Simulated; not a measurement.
# NaYbSe2 (R-3m): from the listed cell to zero pressure

Where does the pressure of NaYbSe2 (R-3m) vanish?

Program: an electronic-structure code. Level of theory: DFT PBE+U (U_eff = 6 eV on Yb 4f), scalar-relativistic, plane waves, PAW. These are calculated values, not measurements.

These runs use a low cutoff (300 eV) and a coarse mesh on purpose, to show what cheap settings give: their numbers aren't properties of the material.

### Step 1. Starting point

The structure is trigonal, space group R-3m (No. 166). Conventional cell: a = 4.057 Å, b = 4.057 Å, c = 20.772 Å, α = 90.00°, β = 90.00°, γ = 120.00°. Na (site symmetry -3m) has 6 Se at 3.01 Å as nearest neighbours. Around Yb (site symmetry -3m) lie 6 Se at 2.82 Å. Around Se (site symmetry 3m) lie 3 Yb at 2.82 Å and 3 Na at 3.01 Å.

As a file:

```cif
data_structure
_symmetry_space_group_name_H-M 'R-3m:H'
_symmetry_Int_Tables_number 166
_cell_length_a 4.0568
_cell_length_b 4.0568
_cell_length_c 20.7720
_cell_angle_alpha 90.000
_cell_angle_beta 90.000
_cell_angle_gamma 120.000
_cell_volume 296.06
loop_
_atom_site_label
_atom_site_type_symbol
_atom_site_symmetry_multiplicity
_atom_site_Wyckoff_symbol
_atom_site_fract_x
_atom_site_fract_y
_atom_site_fract_z
_atom_site_occupancy
Na1 Na 3 a 0.00000 0.00000 0.00000 1
Yb1 Yb 3 b 0.33333 0.66667 0.16667 1
Se1 Se 6 c 0.00000 0.00000 0.24238 1
```

The moments start at Yb 1.00 μB.

### Step 2. First run, at the start cell

input.yaml

```yaml
crystal:
  lattice:
    - [2.0284, 1.171097286, 6.924]
    - [-2.0284, 1.171097286, 6.924]
    - [0.0, -2.342194572, 6.924]
  atoms:
    - { symbol: Na, position: [0.0, 0.0, 0.0] }
    - { symbol: Yb, position: [0.5, 0.5, 0.5], spin: 1.0 }
    - { symbol: Se, position: [0.24238, 0.24238, 0.24238] }
    - { symbol: Se, position: [0.75762, 0.75762, 0.75762] }
basis:
  ecutwfc: 300
  ecutrho_ratio: 4
kpoints:
  mp_grid: { grid: [4, 4, 4] }
hamiltonian:
  xc: pbe
  hubbard: { sites: [{ species: Yb, l: f, u_eff: 6.0 }] }
scf:
  occupations: { method: gaussian, width: 0.05 }
output:
  forces: true
  stress: true
  eigenvalues: true
  populations: true
  hubbard: { sites: [{ species: Yb, l: f }] }
magnetization:
  spin_polarized: true
```

Command:

```console
> dft run input.yaml --threads 4 --pin off --max-ram 10240MiB --backend cpu --events-out ev --progress --plain --runs-dir out
```

What it wrote, shortened:

```text
Warning: basis.ecutwfc = 300 eV is below the records' recommended 420 eV, and the density's cutoff is lower with it unless basis.ecutrho_ratio is high enough to keep the records' density cutoff: compare with a run at a higher cutoff
Warning: basis.ecutrho_ratio = 4 (ecutrho = 1200 eV) is below the records' recommended 1680 eV
Warning: RAYON_NUM_THREADS=4 ignored (pool sized by the plan → 4); use --threads N
[...]
Na: projections on atomic orbitals take those of the free atom [He] 2s2 2p6 3s1, of charge +0.00 (hamiltonian.pseudopotentials.projection_atoms); the dataset's partial waves leave at most 1.8e-8 of an orbital's norm unspanned inside its sphere
[...]
        2.955198       0.000000       0.000000
        0.000000       2.955198      -0.000000
        0.000000      -0.000000       1.869014
  P = ⅓ Tr σ = 2.5931 GPa (25.931 kbar)
--- Band table (eV; the first three rows and the last of 26) ---
[...]
Occupation matrices written to <dir>
--- Löwdin populations: 4 sites ---
  site symbol       q [e]    m [muB]
     0     Na      8.2825     0.0027
     1     Yb     23.8465     0.5409
     2     Se     16.3866     0.0890
     3     Se     16.3866     0.0890
  spilling = 0.001505 (of n_electrons = 65.000000)
--- Occupation matrices: 1 shell (run DFT+U table (all-electron-ortho-atomic); ε = 3.04e-3) ---
  Yb1 f_4F: site group D3d (-3m)
  Yb1 f_4F up     Tr n = 6.9908  λ = 0.998 0.998 0.999 0.999 0.999 0.999 0.999  [7× z3 0.14 (T1u 0.43) Eu(0.57)]
  Yb1 f_4F dn     Tr n = 6.4395  λ = 0.448 0.998 0.998 0.999 0.999 0.999 0.999  [z3 0.53 (T1u 0.99) A2u(1.00) | 6× xz2 0.17 (T2u 0.50) Eu(0.67)]
  Tr n, λ and their labels are of the run-group-symmetrised matrices; stabiliser: 12 of 24 elements of G0×{1,Θ} (closed), max defect 8.2e-15 at τ = 6.4e-4
```

It took 17 s on 4 threads of Intel Xeon Platinum 8375C at 2.90GHz (Ice Lake), shared host; peak memory 0.51 GiB.

In short: volume 24.671 Å³/atom, pressure 2.59 GPa, metallic, moments in the atoms' spheres Yb 0.57; Se 0.05 μB.

### Step 3. The same volume, run 2

Changes to input.yaml since step 2:

```diff
@@ -14,3 +14,3 @@
 kpoints:
-  mp_grid: { grid: [4, 4, 4] }
+  mp_grid: { grid: [6, 6, 6] }
 hamiltonian:
@@ -20,2 +20,3 @@
   occupations: { method: gaussian, width: 0.05 }
+  lower_state_search: "off"
 output:
@@ -28 +29,7 @@
   spin_polarized: true
+checkpoint:
+  read: start.run
+  write: ck
+  compress: false
+  write_wavefunctions: false
+  write_every: 100000
```

start.run holds the state that an earlier run reached from these same starting moments.

Command:

```console
> dft run input.yaml --threads 4 --pin off --max-ram 10240MiB --backend cpu --events-out ev --progress --plain --runs-dir out
```

What it wrote:

```text
Warning: basis.ecutwfc = 300 eV is below the records' recommended 420 eV, and the density's cutoff is lower with it unless basis.ecutrho_ratio is high enough to keep the records' density cutoff: compare with a run at a higher cutoff
Warning: basis.ecutrho_ratio = 4 (ecutrho = 1200 eV) is below the records' recommended 1680 eV
Warning: RAYON_NUM_THREADS=4 ignored (pool sized by the plan → 4); use --threads N
basis.fft_grid_basis auto: the FFT boxes are laid along the combinations [[1, 0, -1], [0, 1, -1], [0, 0, 1]] of the cell's own vectors, 4.057, 4.057 and 7.309 Å long. The dense box has 24×24×45 points. Along the cell's own vectors, as sized, it would have 45×45×45, 3.52 times as many. Of the 12 symmetry operations that the crystal satisfies within crystal.symmetry.tolerance (time reversal apart; of a slab, those that keep its plane) the dense box along the cell's own vectors carries 12, and the one as laid loses 8 of those. basis.fft_grid_basis: typed keeps the cell's own vectors: state it where this run's energies or levels are differenced outside the engine with another run's, or held beside a run that keeps those vectors.
Na: projections on atomic orbitals take those of the free atom [He] 2s2 2p6 3s1, of charge +0.00 (hamiltonian.pseudopotentials.projection_atoms); the dataset's partial waves leave at most 1.8e-8 of an orbital's norm unspanned inside its sphere
Yb: projections on atomic orbitals take those of the free atom [Kr 4d10] 4f14 5s2 5p6 5d0 6s2, of charge +0.00 (hamiltonian.pseudopotentials.projection_atoms); the dataset's partial waves leave at most 1.5e-4 of an orbital's norm unspanned inside its sphere
Se: projections on atomic orbitals take those of the free atom [Ar] 3d10 4s2 4p4, of charge +0.00 (hamiltonian.pseudopotentials.projection_atoms); the dataset's partial waves leave at most 2.3e-6 of an orbital's norm unspanned inside its sphere
Engine: dft, x86_64-unknown-linux-gnu
Pseudopotentials: kind: paw
Pseudopotential: Na, paw, valence charge 9, recommended cutoff 420 eV (normal), Na.paw
Pseudopotential: Yb, paw, valence charge 24, recommended cutoff 420 eV (normal), Yb.paw
Pseudopotential: Se, paw, valence charge 16, recommended cutoff 420 eV (normal), Se.paw
Functional definition: PBE
  parameter kappa = 0.804
  parameter beta = 0.06672455060314922
  exchange = pbe_x(kappa = kappa, mu = beta*pi^2/3)
  correlation = pbe_c(beta = beta)
Crystal: 4 atoms, lattice volume = 98.686 Å³
Basis set: ecut = 300 eV, 1171 PW (Γ), FFT grids on a1−a3, a2−a3, a3, exchange–correlation on 48×48×90 points (8 copies of the dense FFT grid, shifted against one another)
Bands: 40, of which v1, the nominal top of the filled ones, is band 33 counted from 1 (32 counted from 0)
Symmetry: 12 space group operations
Space group: R-3m (ITA 166), of the structure as read, at distance tolerance 4.6e-5 Å
Magnetic group: BNS 166.97 (UNI 1327), of the structure as read, at distance tolerance 4.6e-5 Å
k-points: 32 of 216
Non-local potential: Na, projectors of the file, l = 0: 3, l = 1: 2, l = 2: 1
Non-local potential: Yb, projectors of the file, l = 0: 3, l = 1: 2, l = 2: 2, l = 3: 3
Non-local potential: Se, projectors of the file, l = 0: 2, l = 1: 2, l = 2: 3, l = 3: 1
PAW form: soft (Blöchl's): semilocal exchange-correlation on the pseudo side does not see the compensation charge
PAW one-centre angular grid: Na, 110 points (default); XC on 64 Gauss nodes
PAW one-centre angular grid: Yb, 590 points (default); XC on 64 Gauss nodes
PAW one-centre angular grid: Se, 590 points (default); XC on 64 Gauss nodes
Initial density: read from a saved state, or passed on in memory by an earlier SCF of this step, an earlier step, the calling program or the single point that the run made first
Stability of the state it starts from, as read at its close in the collinear treatment: not read negative (Ritz values of 1 − χ₀K, real part plus size of imaginary part, from 0.25 to 0.42, by its mixing steps under the symmetry group of the SCF that read it); nothing settles its magnetic order
Starting moments: Σ|m| = 1 μB on 1 of 4 sites; this step starts from the density that it was given
Initial wavefunctions: pseudopotential atomic-orbital guess
Functional: x = pbe(κ = 0.804, μ = 0.2195149727645171), c = pbe(β = 0.06672455060314922)
iter 1 solved again at ethr=3.45e-7 eV; its pass at ethr=3.10e-3 eV (dr2=2.24e-4 eV) is discarded
SCF iter   1: F=—  HF=-26224.260955 eV  |F-HF|=—  |Δ(HF+E_count)|=         —  Δρ=4.93e-4 (↑4.40e-4 ↓4.93e-4)  dr2=2.22e-4  dr2_m=1.63e-4  M=0.761 μB ∫|m|=0.781 μB  β_m=0.30  ethr=3.45e-7  ⟨swp⟩=2.9  Hψ=14153  notcnv=0
preconditioner: auto → Kerker (q_TF=auto, 2.545 Å⁻¹)  [metal: Δε(μ)=0.002 eV  Ē_g=14.903 eV  σ=0.050 eV  W_gap=0.03  n_scr=28 (ndim 8)  ℏωp=23.9 eV  f_vac=0.084  D(μ)=6.89/eV (n_scr^D=66)]
spin=Collinear: Kerker preconditioning applied to the charge; magnetization (m = ρ↑ − ρ↓) channel mixes plain (no charge-response kernel on spin).
SCF iter   2: F=—  HF=-26224.261098 eV  |F-HF|=—  |Δ(HF+E_count)|=   1.43e-4  Δρ=1.30e-3 (↑4.62e-4 ↓1.30e-3)  dr2=1.62e-3  dr2_m=5.15e-4  M=0.781 μB ∫|m|=0.801 μB  β_m=0.13  ethr=3.42e-7  ⟨swp⟩=2.0  Hψ=3117  notcnv=0  recentre
SCF iter   3: F=—  HF=-26224.261018 eV  |F-HF|=—  |Δ(HF+E_count)|=   7.95e-5  Δρ=4.76e-4 (↑3.94e-4 ↓4.76e-4)  dr2=2.09e-4  dr2_m=1.38e-4  M=0.764 μB ∫|m|=0.784 μB  β_m=0.02  ethr=3.42e-7  ⟨swp⟩=2.0  Hψ=3082  notcnv=0
SCF iter   4: F=—  HF=-26224.261059 eV  |F-HF|=—  |Δ(HF+E_count)|=   4.11e-5  Δρ=3.88e-4 (↑3.79e-4 ↓3.88e-4)  dr2=7.97e-5  dr2_m=1.24e-4  M=0.770 μB ∫|m|=0.790 μB  β_m=0.04  ethr=3.21e-7  ⟨swp⟩=1.0  Hψ=2560  notcnv=0
SCF iter   5: F=—  HF=-26224.261165 eV  |F-HF|=—  |Δ(HF+E_count)|=   1.05e-4  Δρ=3.14e-4 (↑2.89e-4 ↓3.14e-4)  dr2=4.19e-5  dr2_m=7.81e-5  M=0.778 μB ∫|m|=0.799 μB  β_m=0.45  ethr=1.23e-7  ⟨swp⟩=2.0  Hψ=3338  notcnv=0
SCF iter   6: F=—  HF=-26224.261344 eV  |F-HF|=—  |Δ(HF+E_count)|=   1.79e-4  Δρ=7.31e-4 (↑1.71e-4 ↓7.31e-4)  dr2=6.28e-4  dr2_m=1.28e-4  M=0.805 μB ∫|m|=0.827 μB  β_m=0.33  ethr=6.45e-8  ⟨swp⟩=2.1  Hψ=4009  notcnv=0  recentre
SCF iter   7: F=—  HF=-26224.261330 eV  |F-HF|=—  |Δ(HF+E_count)|=   1.35e-5  Δρ=2.55e-4 (↑1.11e-4 ↓2.55e-4)  dr2=6.93e-5  dr2_m=2.14e-5  M=0.800 μB ∫|m|=0.822 μB  β_m=0.44  ethr=6.45e-8  ⟨swp⟩=1.5  Hψ=2634  notcnv=0
SCF iter   8: F=—  HF=-26224.261346 eV  |F-HF|=—  |Δ(HF+E_count)|=   1.57e-5  Δρ=1.18e-4 (↑3.25e-5 ↓1.18e-4)  dr2=1.44e-5  dr2_m=3.13e-6  M=0.805 μB ∫|m|=0.828 μB  β_m=0.69  ethr=6.45e-8  ⟨swp⟩=2.0  Hψ=3670  notcnv=0
SCF iter   9: F=—  HF=-26224.261346 eV  |F-HF|=—  |Δ(HF+E_count)|=   5.30e-7  Δρ=2.54e-5 (↑9.93e-6 ↓2.54e-5)  dr2=7.75e-7  dr2_m=1.51e-7  M=0.807 μB ∫|m|=0.830 μB  β_m=0.84  ethr=2.21e-8  ⟨swp⟩=1.3  Hψ=2585  notcnv=0
SCF iter  10: F=—  HF=-26224.261347 eV  |F-HF|=—  |Δ(HF+E_count)|=   1.76e-7  Δρ=5.86e-5 (↑4.63e-6 ↓5.86e-5)  dr2=4.15e-6  dr2_m=7.54e-7  M=0.808 μB ∫|m|=0.831 μB  β_m=0.84  ethr=1.19e-9  ⟨swp⟩=2.0  Hψ=2900  notcnv=0
SCF iter  11: F=—  HF=-26224.261346 eV  |F-HF|=—  |Δ(HF+E_count)|=   7.17e-8  Δρ=3.68e-5 (↑3.03e-6 ↓3.68e-5)  dr2=1.66e-6  dr2_m=2.98e-7  M=0.808 μB ∫|m|=0.831 μB  β_m=0.52  ethr=1.19e-9  ⟨swp⟩=1.0  Hψ=2560  notcnv=0
SCF iter  12: F=-26224.261346 eV  HF=-26224.261346 eV  |F-HF|=8.26e-9  |Δ(HF+E_count)|=   4.93e-8  Δρ=1.67e-6 (↑7.35e-7 ↓1.67e-6)  dr2=1.06e-8  dr2_m=6.97e-10  M=0.808 μB ∫|m|=0.830 μB  ethr=1.54e-10  ⟨swp⟩=2.6  Hψ=7703  notcnv=0
SCF 1 converged in 12 iterations: F = -26224.261346 eV  dr2 = 1.06e-8
SCF converged after 12 iterations
Magnetization: 0.8076 μB (32.9038 up, 32.0962 down)
Absolute magnetization: 0.8204 μB (∫|ρ↑−ρ↓|, with the PAW one-centre terms)
Spin contamination: 0.0084 ħ² per cell (⟨S²⟩ above its minimum at these occupations)
Per-site moments (μB) at R_I (Å): [(0.004036501297799986, 1.2412936063809608), (0.5731853108562119, 1.163755663926024), (0.08023048710389226, 1.163755663926024), (0.0802304871038925, 1.1637556639260245)]
Free energy (F): -26224.261346 eV
Harris-Foulkes:  -26224.261346 eV  (|F-HF|=8.26e-9)
Internal energy: -26224.253095 eV  (E = F + TS)
E sigma→0 (E₀):  -26224.257221 eV
Entropy (-TS):   -0.008252 eV (-2.063 meV/atom)
Fermi energy:    7.649159 eV
--- Per-component energies (eV) ---
  E_band       = -1018.652494
  E_kinetic    = 725.236274
  E_local      = -13051.728280  (includes V_loc(G=0)·N_el)
  E_nonlocal   = -541.784804
  E_hartree    = 5914.651146
  E_xc         = -417.992859
  E_vxc        = -459.359428  (∫ρ·V_xc dr)
  E_hubbard    = 0.792536  (on-site DFT+U / exact-exchange correction)
  E_vhub       = -38.698337  (the Hubbard potential's part of the band-sum identity)
  E_paw        = -11434.323703  (= ΣΔE_a)
  E_vpaw       = 518.369205  (= ΣTr[D̂ρ^β])
  E_aug_tail   = 0.001779  (compensation charges beyond the density's cutoff)
  E_ewald      = -7419.105184
  E_smearing   = -0.008252  (= −TS)
  E_closure    = 0.000000  (closes the sum)
  Σ components = -26224.261346   (vs F -26224.261346, Δ=0.00e0)
--- Forces (eV/Å), atoms counted from 1 ---
  atom   1  Na     0.00000000    -0.00000000     0.00000000
  atom   2  Yb    -0.00000000    -0.00000000     0.00000000
  atom   3  Se     0.00000000     0.00000000     0.26171115
  atom   4  Se     0.00000000     0.00000000    -0.26171115
  max |Σ_I F_I| component: 5.55e-17 eV/Å
--- Stress (GPa, compression-positive) ---
        2.941694       0.000000       0.000000
        0.000000       2.941694       0.000000
        0.000000       0.000000       1.887262
  P = ⅓ Tr σ = 2.5902 GPa (25.902 kbar)
--- Band table (eV; the first three rows and the last of 64) ---
  k-point 0 ↑: bands = ["-43.5984", "-43.1997", "-38.4432", "-38.4432", "-38.4430", "-38.4430", "-38.4394", "-38.4391", "-38.4349", "-38.4349", "-38.4349", "-38.4349", "-15.7068", "-15.6731", "-15.6731", "-15.1174", "-15.1174", "-15.1141", "-4.4128", "-3.5765", "2.9503", "3.6277", "3.6277", "3.6518", "3.7221", "3.7343", "3.7343", "4.1627", "6.4203", "6.4203", "7.6619", "7.9608", "7.9608", "11.0832", "11.9257", "11.9257", "11.9879", "12.8273", "14.1268", "14.1268"]
[... 3 lines left out ...]
Occupation matrices written to <dir>
--- Löwdin populations: 4 sites ---
  site symbol       q [e]    m [muB]
     0     Na      8.2828     0.0019
     1     Yb     23.8510     0.5452
     2     Se     16.3837     0.1282
     3     Se     16.3837     0.1282
  spilling = 0.001518 (of n_electrons = 65.000000)
--- Occupation matrices: 1 shell (run DFT+U table (all-electron-ortho-atomic); ε = 2.63e-3) ---
  Yb1 f_4F: site group D3d (-3m)
  Yb1 f_4F up     Tr n = 6.9914  λ = 0.998 0.998 0.999 0.999 0.999 0.999 0.999  [7× z3 0.14 (T1u 0.43) Eu(0.57)]
  Yb1 f_4F dn     Tr n = 6.4364  λ = 0.445 0.997 0.997 0.999 0.999 0.999 0.999  [z3 0.53 (T1u 0.99) A2u(1.00) | 6× xz2 0.17 (T2u 0.50) Eu(0.67)]
  Tr n, λ and their labels are of the run-group-symmetrised matrices; stabiliser: 12 of 24 elements of G0×{1,Θ} (closed), max defect 8.2e-15 at τ = 5.6e-4
```

It took 4.2 s on 4 threads of Intel Xeon Platinum 8375C at 2.90GHz (Ice Lake), shared host; peak memory 0.6 GiB.

Read off: volume 24.671 Å³/atom, pressure 2.59 GPa, no gap, moments in the atoms' spheres Yb 0.57; Se 0.08 μB.

(Part 1 of 4 ends here.)
